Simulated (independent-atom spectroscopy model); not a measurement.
Line intensities are computed for a thin foil, without absorption or detector efficiency. Only a fixed set of main lines is modelled (Kα, Kβ; from Sc Lℓ, Lη, Lα, Lβ1-4,6,15, Lγ1-3; from Gd Mα and Mβ, which are rough), and Siegbahn partners within 80 eV are merged at their weighted mean. Lines under 0.5 % are left out. Conditions: 200 keV beam, spectrum up to 20 keV.

**Question.** Every element of the compound shows at least one peak. Which elements are present, and in what ratio?

```
energy (keV)  relative intensity
       0.677               100.0
       1.522                82.2
       1.570                21.3
       3.313                24.4
       3.590                 2.8
       6.545                 2.2
       7.411                49.2
       7.580                0.55
       8.313                 4.0
       8.402                20.6
       8.456                0.51
       8.537                 5.3
       8.757                 8.4
       9.780                 3.7
      10.121                 2.3
```

In this model the signal per atom, relative to the largest, is 0.348 for the peak at 0.677, 1.00 for the peak at 1.522, 0.594 for the peak at 3.313.

**Answer.** KYb₂F₇. Assignments: 0.677 F Kα1,2, 1.522 Yb Mα1,2, 1.570 Yb Mβ, 3.313 K Kα1,2, 3.590 K Kβ1,3, 6.545 Yb Lℓ, 7.411 Yb Lα1,2, 7.580 Yb Lη, 8.313 Yb Lβ4, 8.402 Yb Lβ1, 8.456 Yb Lβ6, 8.537 Yb Lβ3, 8.757 Yb Lβ2,15, 9.780 Yb Lγ1, 10.121 Yb Lγ2,3. Intensity over signal per atom gives F 100.0/0.348 ≈ 290, Yb 82.2/1.00 ≈ 82, K 24.4/0.594 ≈ 41, in the ratio 7 : 2 : 1.
